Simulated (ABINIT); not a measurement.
Crystal: CsH.

```
CELL_PARAMETERS angstrom
3.81841 0.00000 0.00000
0.00000 3.81841 0.00000
0.00000 0.00000 3.81841
ATOMIC_POSITIONS crystal
Cs 0.00000 0.00000 0.00000
H 0.50000 0.50000 0.50000
```

The cell comes from a database or a generator and needn't be the stable form of this composition.

| Property | Result |
| --- | --- |
| Program | ABINIT 10.8.3 (patched build) |
| Task | single point |
| Functional | PBE |
| Potentials or basis | JTH PAW PBE v2.0 |
| Cutoff | 816 eV |
| k mesh | 7 × 7 × 7 |
| Occupations | fermi-dirac, width 0.05 eV |
| Spin | no spin polarisation |

On this cell: pressure 0.5 GPa; largest force zero by symmetry; band gap on the k mesh 3.05 eV, indirect (least direct gap 3.17 eV).

The same run follows on a disturbed copy (atoms moved at random, drawn with an rms of 0.05 Å):

```
Cs H
1.0
     3.81841    0.00000    0.00000
     0.00000    3.81841    0.00000
     0.00000    0.00000    3.81841
Cs H
1 1
Cartesian
  -0.0630 -0.0007 -0.0182
  1.9216 1.8842 1.9297
```

Q: What changes?

A: The energy moves by +0.7 meV/atom; pressure 0.5 GPa; largest force 0.033 eV/Å; band gap on the k mesh 3.06 eV, indirect (least direct gap 3.17 eV).

Forces on the atoms (eV/Å):
```
Cs   0.029 -0.009  0.013
H   -0.029  0.009 -0.013
```

Caveats: spin-orbit coupling is left out, which moves the levels of the heavy elements; an odd mesh through Γ misses points on the zone boundary, where band edges often lie.

Cost: of two timed runs behind this (PBE single point; inputs of 2 atoms), the shorter took 8.6 s of wall time and the longer 57 s, on one thread of AMD EPYC 9R45 (Zen 5). Launch command: `abinit run.abi > log 2>&1`. The hosts were shared, so the times are rough.
